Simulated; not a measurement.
**All-electron card of TiH₂**

```
Ti H
1.0
    -1.59650    1.59650    2.13350
     1.59650   -1.59650    2.13350
     1.59650    1.59650   -2.13350
Ti H
1 2
Direct
  0.00000 0.00000 0.00000
  0.75000 0.25000 0.50000
  0.25000 0.75000 0.50000
```

Atoms are numbered in the order listed.

The cell is COD entry 2310984, as deposited and not checked against the literature; nothing was relaxed.

All numbers are computed: DFT, PBE, all-electron LAPW, scalar-relativistic; DFT, PBE, PAW with the program's default frozen-core files, scalar-relativistic.

For LAPW: a Γ-centred 14×14×16 k mesh, Fermi–Dirac smearing of 0.03 eV, basis error target 0.5 meV/atom, no spin polarisation; this mesh doesn't keep the crystal's whole symmetry, which leaves small spurious terms. PAW takes a cutoff of 420 eV at this cell. The runs share mesh, smearing and spin set-up. Values come from LAPW unless marked.

- Pressure at this cell: -1.07 GPa
- Band gap: none at this level of theory (metallic, semimetallic, or a small gap that the functional closes)
- Stress xx, yy, zz (compression positive): -0.79, -0.79, -1.63 GPa
- Density of states at the Fermi level (0.2 eV bin): 1.29 states/eV per cell
- Löwdin charges (with 0.08 e of the cell spilling out of the atomic basis, so their sizes and signs hang on that basis): Ti1 0.54, H2 -0.23 e
- Bader charges (from the PAW run): Ti1 +1.40, H2 -0.70 e
- Volume per atom: 7.25 Å³

Time and hardware: of two timed runs behind this (inputs of 3 atoms), the shorter needed 25 s of wall time and the longer 80 s, on one thread (processor not recorded). The program was a development build.
